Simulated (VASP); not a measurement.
FeB2:

```xyz
3
Lattice="3.0450 0.0000 0.0000 -1.5225 2.6370 0.0000 0.0000 0.0000 3.0350" Properties=species:S:1:pos:R:3 pbc="T T T"
Fe    0.0000    0.0000    0.0000
B     0.0000    1.7580    1.5175
B     1.5225    0.8790    1.5175
```

| Property | Result |
| --- | --- |
| Program | VASP 6.6.1 |
| Task | relaxation of cell and atoms |
| Functional | PBE |
| Potentials or basis | VASP PAW PBE potentials, release 64 (Fe, B) |
| Cutoff | 600 eV |
| k mesh | 6 × 6 × 6 |
| Occupations | gaussian, width 0.1 eV |
| Spin | collinear spin, typed start |
| Starting moments | [2.4, 0.0, 0.0] μB |

At the start: pressure -11.3 GPa; volume 8.12 Å³/atom.

Question: How do energy, volume and symmetry change on relaxing?

Answer: Over 17 steps the energy falls by 44.1 meV/atom and the volume is 7.24 Å³/atom (-10.9 %); space group P6/mmm (No. 191, to 0.05 Å); moment 0.60 μB per cell.

The path:
```tsv
step	energy change (eV)	largest force (eV/Å)	pressure (GPa)	volume (Å³)
1	0.0000	0.0000	-11.28	24.37
2	-0.0890	0.0000	-1.24	22.41
3	-0.0891	0.0000	-0.21	22.32
4	-0.0891	0.0000	-0.68	22.36
5	-0.0966	0.0000	0.85	22.18
6	-0.1082	0.0000	3.53	21.78
7	-0.1028	0.0000	12.12	20.96
8	-0.1131	0.0000	6.68	21.45
9	-0.1159	0.0000	6.43	21.45
10	-0.1233	0.0000	5.22	21.47
11	-0.1300	0.0000	2.97	21.49
12	-0.1300	0.0000	3.24	21.49
13	-0.1300	0.0000	3.17	21.49
14	-0.1313	0.0000	2.25	21.56
15	-0.1323	0.0000	1.22	21.66
16	-0.1315	0.0000	-1.28	21.86
17	-0.1324	0.0000	0.24	21.73
```

Final structure:
```xyz
3
Lattice="3.0298 0.0000 0.0000 -1.5149 2.6239 0.0000 0.0000 0.0000 2.7328" Properties=species:S:1:pos:R:3 pbc="T T T"
Fe    0.0000    0.0000    0.0000
B     0.0000    1.7493    1.3664
B     1.5149    0.8746    1.3664
```

Caveat: the k mesh is coarse (spacing up to 0.40 Å⁻¹), so the values aren't converged; the volume moved by -11 % from the deposited cell, more than functionals usually miss; a cell with one magnetic atom can't hold antiferromagnetic order, which such compounds often take.

Run time: the PBE cell relaxation behind this (3 atoms in its input) took 2 min on one MPI rank of Intel Xeon Platinum 8488C (Sapphire Rapids). Launch command: `mpirun -np 1 vasp_std > vasp.out`. The host was shared with other jobs.
